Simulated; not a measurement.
**SrHfO3 (I4/mcm): the equilibrium volume**

Aim: the volume at which the pressure of SrHfO3 (I4/mcm) vanishes.

Computed with an electronic-structure code (DFT PBE, scalar-relativistic, plane waves, PAW, unless a step's input says otherwise).

4 further runs of the same task are left out: 4 set aside as unsound or not needed.

## 1. Starting point

It takes space group I4/mcm (No. 140, tetragonal). The conventional cell has a = 5.728 Å, b = 5.728 Å, c = 8.266 Å, α = 90.00°, β = 90.00°, γ = 90.00°. Around Sr (site symmetry -42m) lie 8 O at 2.62 to 2.86 Å. Hf (site symmetry 4/m) is surrounded by 6 O at 2.07 Å. O (site symmetry m2m) is surrounded by 2 Hf at 2.07 Å and 2 Sr at 2.62 Å. Around O (site symmetry 422) lie 2 Hf at 2.07 Å and 4 Sr at 2.86 Å.

Coordinates:

```cif
data_structure
_symmetry_space_group_name_H-M 'P 1'
_symmetry_Int_Tables_number 1
_cell_length_a 5.7867
_cell_length_b 5.7867
_cell_length_c 5.7867
_cell_angle_alpha 120.670
_cell_angle_beta 120.670
_cell_angle_gamma 88.843
_cell_volume 135.60
loop_
_atom_site_label
_atom_site_type_symbol
_atom_site_fract_x
_atom_site_fract_y
_atom_site_fract_z
_atom_site_occupancy
Sr1 Sr 0.25000 0.75000 0.50000 1
Sr2 Sr 0.75000 0.25000 0.50000 1
Hf1 Hf 0.50000 0.50000 0.00000 1
Hf2 Hf 0.00000 0.00000 0.00000 1
O1 O 0.69841 0.19841 0.89683 1
O2 O 0.19841 0.30159 0.50000 1
O3 O 0.80159 0.69841 0.50000 1
O4 O 0.30159 0.80159 0.10317 1
O5 O 0.75000 0.75000 0.00000 1
O6 O 0.25000 0.25000 0.00000 1
```

## 2. At the starting volume (PBE, 4×4×4 mesh)

Contents of input.yaml:

```yaml
crystal:
  lattice:
    - [-2.86398873, 2.86398873, 4.13293602]
    - [2.86398873, -2.86398873, 4.13293602]
    - [2.86398873, 2.86398873, -4.13293602]
  atoms:
    - { symbol: Sr, position: [0.25, 0.75, 0.5] }
    - { symbol: Sr, position: [0.75, 0.25, 0.5] }
    - { symbol: Hf, position: [0.5, 0.5, 0.0] }
    - { symbol: Hf, position: [0.0, 0.0, 0.0] }
    - { symbol: O, position: [0.69841257, 0.19841257, 0.89682514] }
    - { symbol: O, position: [0.19841257, 0.30158743, 0.5] }
    - { symbol: O, position: [0.80158743, 0.69841257, 0.5] }
    - { symbol: O, position: [0.30158743, 0.80158743, 0.10317486] }
    - { symbol: O, position: [0.75, 0.75, 0.0] }
    - { symbol: O, position: [0.25, 0.25, 0.0] }
basis:
  ecutwfc: 420
kpoints:
  mp_grid: { grid: [4, 4, 4] }
hamiltonian:
  xc: pbe
scf:
  occupations: { method: gaussian, width: 0.1 }
output:
  forces: true
  stress: true
  eigenvalues: true
```

Command:

```sh
dft run input.yaml --threads 8 --pin off --max-ram 16384MiB --backend cpu --events-out ev --progress --plain --runs-dir out
```

The program printed (excerpt; [...] marks lines left out):

```text
Warning: RAYON_NUM_THREADS=8 ignored (pool sized by the plan → 8); use --threads N
[...]
Pseudopotentials: kind: paw
Pseudopotential: Sr, paw, valence charge 10, recommended cutoff 420 eV (normal), Sr.paw
Pseudopotential: Hf, paw, valence charge 26, recommended cutoff 420 eV (normal), Hf.paw
Pseudopotential: O, paw, valence charge 6, recommended cutoff 420 eV (normal), O.paw
Functional definition: PBE
[...]
Crystal: 10 atoms, lattice volume = 135.600 Å³
Basis set: ecut = 420 eV, 2677 PW (Γ), exchange–correlation on 80×80×80 points (8 copies of the dense FFT grid, shifted against one another)
Bands: 65, of which v1, the nominal top of the filled ones, is band 54 counted from 1 (53 counted from 0)
Symmetry: 16 space group operations
Space group: I4/mcm (ITA 140), of the structure as read, at distance tolerance 5.1e-5 Å
k-points: 13 of 64
[...]
SCF iter   1: F=—  HF=-41954.111476 eV  |F-HF|=—  |Δ(HF+E_count)|=         —  Δρ=1.17e-3  dr2=1.28e-3  ethr=1.77e-3  ⟨swp⟩=9.7  Hψ=3796  notcnv=0
[...]
SCF iter   7: F=-41954.120691 eV  HF=-41954.120691 eV  |F-HF|=1.10e-8  |Δ(HF+E_count)|=   8.79e-8  Δρ=5.75e-6  dr2=4.83e-8  ethr=9.26e-11  ⟨swp⟩=7.5  Hψ=3910  notcnv=0
[...]
SCF converged after 7 iterations
Free energy (F): -41954.120691 eV
[...]
E sigma→0 (E₀):  -41954.120691 eV
Fermi energy:    13.165777 eV
[...]
--- Forces (eV/Å), atoms counted from 1 ---
  atom   1  Sr    -0.00000000    -0.00000000     0.00000000
  atom   2  Sr    -0.00000000    -0.00000000    -0.00000000
  atom   3  Hf     0.00000000     0.00000000     0.00000000
  atom   4  Hf     0.00000000     0.00000000     0.00000000
  atom   5  O     -0.12580525    -0.12580525    -0.00000000
  atom   6  O      0.12580525    -0.12580525     0.00000000
  atom   7  O     -0.12580525     0.12580525     0.00000000
  atom   8  O      0.12580525     0.12580525     0.00000000
[...]
--- Stress (GPa, compression-positive) ---
        5.873865       0.000000       0.000000
        0.000000       5.873865       0.000000
        0.000000      -0.000000       5.555537
  P = ⅓ Tr σ = 5.7678 GPa (57.678 kbar)
--- Band table (eV; the first three rows and the last of 13) ---
[...]
```

Run time: 4.4 s. Hardware: 8 threads of AMD EPYC (Zen 3), shared host; peak memory 0.75 GiB.

Read off: volume 13.560 Å³/atom, pressure 5.77 GPa, gap on the mesh 4.17 eV.

(Part 1 of 2 ends here.)
